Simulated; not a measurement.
# BaGe: pressure against volume

A database entry relaxed whole under r2SCAN (Cmcm):

```xyz
4
Lattice="2.5345 -6.0547 0.0000 2.5345 6.0547 0.0000 0.0000 0.0000 4.3204" Properties=species:S:1:pos:R:3 pbc="T T T"
Ba    2.5345   -4.3971    1.0801
Ba    2.5345    4.3971    3.2403
Ge    2.5345   -0.7700    1.0801
Ge    2.5345    0.7700    3.2403
```

The cell was scaled uniformly, its shape held, and the atoms relaxed at each volume with plane-wave PAW DFT (r2SCAN, 500 eV, 7×7×8 Γ-centred mesh, fermi-dirac occupations of width 0.100 eV; no spin, no spin-orbit coupling). One row is withheld.

```
volume (Å³/atom)  energy over the lowest (meV/atom)  pressure (GPa)
          31.160                               13.0            2.26
          31.823                                5.5            1.42
          32.486                                1.3            0.66
          33.149                                0.0           -0.02
          33.812                                1.4           -0.64
          34.475                                  ?               ?
          35.138                               11.3           -1.71
```

**Question.** Fit the pressures of the other rows to the third-order Birch-Murnaghan form.

**Answer.** With f = [(V₀/V)^(2/3) − 1]/2 and P = 3B₀f(1 + 2f)^(5/2)[1 + 3(B₀′ − 4)f/2], least squares gives V₀ = 33.12 Å³ an atom, B₀ = 32.7 GPa and B₀′ = 4.1; the rows miss the fit by less than 0.01 GPa. The slope of the energies differs from these pressures by less than 0.05 GPa.

**Question.** What does the withheld row hold?

**Answer.** The fit gives -1.20 GPa at 34.475 Å³; the run gave -1.20 GPa and 5.2 meV an atom.

Caveats: the shape of the cell was held, so B₀ is an upper bound where the axes differ in stiffness; 0 K, fixed nuclei; the symmetry was kept, and this need not be the phase that is stable at 0 K; one mesh for all volumes; pressure is positive in compression.

Run times: 8 timed runs behind this (inputs of 4 atoms) took 2 to 2.9 min of wall time each (median 2.3 min), on 2 threads of Arm Neoverse N1. Launch command: `dft run input.yaml --threads 2 --pin off --max-ram 5632MiB --backend cpu --events-out ev --progress --plain --runs-dir out`. The hosts were shared, so the times are rough. The program was a development build.
